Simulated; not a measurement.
GdSe, DFT, r2SCAN, all-electron PAW with datasets made for the crystal, scalar-relativistic, run on 1 thread of AMD EPYC 9R45 96-Core Processor (Zen 5) on a shared host.

The cell is the one relaxed in the Materials Project (mp-510404), not relaxed further here; entries there can be hypothetical. The listed cell was then made from it by scaling, straining or moving an atom.

Command: `dft run input.yaml --threads 1 --pin off --max-ram 3072MiB --backend cpu --events-out ev --progress --plain --runs-dir out`

```yaml
crystal:
  lattice:
    - [0.0, 2.926228581, 2.8824450693]
    - [2.926228581, 0.0, 2.8824450693]
    - [2.926228581, 2.926228581, 0.0]
  atoms:
    - { symbol: Gd, position: [0.0, 0.0, 0.0], spin: 7.0 }
    - { symbol: Se, position: [0.5, 0.5, 0.5] }
magnetization:
  spin_polarized: true
kpoints:
  mp_grid: { grid: [12, 12, 12] }
scf:
  occupations: { method: fermi_dirac, width: 0.05 }
hamiltonian:
  xc: r2scan
  pseudopotentials: { kind: all_electron, datasets: crystal }
output:
  forces: true
  stress: true
  eigenvalues: true
  efg: { contact_densities: true }
```

(1) How large is the problem that the program sets up?

(2) About how long does it take, and how much memory does it use?

(3) And the same cell and mesh by all-electron LAPW, asked for forces, stress, eigenvalues, on the same hardware?

(4) And the same cell and mesh by PAW (frozen-core files), asked for forces, stress, eigenvalues, efg, write_density, write_potential, elf, on the same hardware?

Results:

(1) 163 irreducible k-points, 531 plane waves at Γ, 22 bands.

(2) 65 s of wall time for 14 SCF iterations, with a peak of 1.5 GiB. Times on shared machines scatter by tens of per cent.

(3) 2.7 min, peak memory 1.6 GiB.

(4) 40 s, peak memory 0.89 GiB.
